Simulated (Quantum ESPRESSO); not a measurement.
Here is a Quantum ESPRESSO 7.5 calculation.

Contents of pw.in:

```
&CONTROL
  calculation = 'scf'
  prefix = 'pwscf'
  outdir = './tmp'
  pseudo_dir = './pseudo'
  tprnfor = .true.
  tstress = .true.
  disk_io = 'nowf'
/
&SYSTEM
  ibrav = 0
  nat = 2
  ntyp = 2
  ecutwfc = 45
  ecutrho = 360
  nbnd = 25
  occupations = 'smearing'
  smearing = 'fd'
  degauss = 0.00367493
  nspin = 2
  starting_magnetization(1) = 0.0556
  starting_magnetization(2) = 0.0833
/
&ELECTRONS
  conv_thr = 4d-10
  electron_maxstep = 120
  mixing_beta = 0.3
/
ATOMIC_SPECIES
Ni    58.6934 ni_pbesol_v1.4.uspp.F.UPF
Ti    47.8670 ti_pbesol_v1.4.uspp.F.UPF
CELL_PARAMETERS angstrom
   2.9880661300    0.0000000000    0.0000000000
   0.0000000000    2.9880661300    0.0000000000
   0.0000000000    0.0000000000    2.9880661300
ATOMIC_POSITIONS crystal
Ni    -0.0188650000    0.0012600000   -0.0133620000
Ti     0.5018710000    0.4951510000    0.5095530000
K_POINTS automatic
9 9 9 0 0 0
```

Potentials or basis: GBRV 1.5 PBEsol.

Run with:

```sh
$ OMP_NUM_THREADS=1 mpirun -n 2 pw.x -nk 2 -in pw.in > pw.out
```

**Question.** What does it give for the net moment?

**Answer.** 0.00 μB per cell.

**Question.** Estimate the largest force.

**Answer.** 0.381 eV/Å.

**Question.** Estimate the band gap on the k mesh.

**Answer.** None (metal or under the smearing width).

**Question.** What does it give for the absolute moment?

**Answer.** 0.00 μB per cell.

Forces in eV/Å, atoms in the order of the input:
```
Ni   0.251 -0.075  0.277
Ti  -0.251  0.075 -0.277
```

Cost: the PBEsol single point behind this (2 atoms in its input) needed 3.1 min (wall time) on 2 MPI ranks of Arm Neoverse V2. The host was shared with other jobs.
